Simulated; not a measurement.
## A series in volume per atom on GaIr

All results are calculated. Periodic Kohn-Sham DFT of a crystal at fixed atoms; pressure and stress are positive in compression; the energy is the free energy less that of spherical unpolarised free atoms; site moments are those in the method's own spheres, positive along +z.

Cell of the first row (space group Pm-3m, No. 221):
```
CELL_PARAMETERS angstrom
2.94320 0.00000 0.00000
0.00000 2.94320 0.00000
0.00000 0.00000 2.94320
ATOMIC_POSITIONS crystal
Ga 0.00000 0.00000 0.00000
Ir 0.50000 0.50000 0.50000
```

Settings of every row: method frozen-core PAW; functional PBE; relativity scalar; k mesh 12x12x12; filling fermi-dirac; smearing width 0.05 eV; wave cutoff 420 eV; paw set soft_2.

Atom start moment: 0 on all atoms.

Limits: no spin-orbit coupling on heavy atoms.

```csv
row,volume per atom (Å³),pressure (GPa)
1,12.748,32.636
2,13.147,22.031
3,13.554,12.925
4,13.961,?
5,14.367,-1.252
```

Question: what pressure should row 4 give?

Worked fit of pressure. Take u = (V_r/V)^(2/3) − 1 with V_r = 13.351 Å³ an atom, which is twice the finite (Eulerian) strain; such expansions in the strain, on which the Birch-Murnaghan equation of state is built, carry the rest volume and the bulk modulus. The shown rows have u = 0.03129, 0.01032, -0.01001, -0.04772. Least squares give pressure = 17.2775 + 450 × u + 1294.8 × u² GPa; a straight line predicts inner rows, each left out in turn, worse (root mean square 1.3 against 0.058 GPa). The rows lie off it by 0.010, -0.028, 0.022, -0.004 (root mean square 0.019 GPa). The pressure vanishes at u = -0.0440, or V = 14.28 Å³ an atom, and there the bulk modulus at fixed shape and fractions is B = −V dP/dV = (2/3)(1 + u) dP/du = 214 GPa. The withheld row has u = -0.02935, so the fit gives 17.2775 + 450 × (-0.02935) + 1294.8 × (-0.02935)² = 5.185 GPa.

The calculation gave 5.239 GPa. The fit lies 0.054 GPa (1 % of the value, 0.16 % of the column's range) below it; its largest miss of a shown row is 0.028 GPa.

Time and hardware: 5 timed runs behind this (inputs of 2 atoms) took 2.6 to 14 s of wall time each (median 3 s), on one thread (processor not recorded). Launch command: `dft run input.yaml --threads 1 --pin off --max-ram 2048MiB --backend cpu --events-out ev --progress --plain --runs-dir out`. The program was a development build.
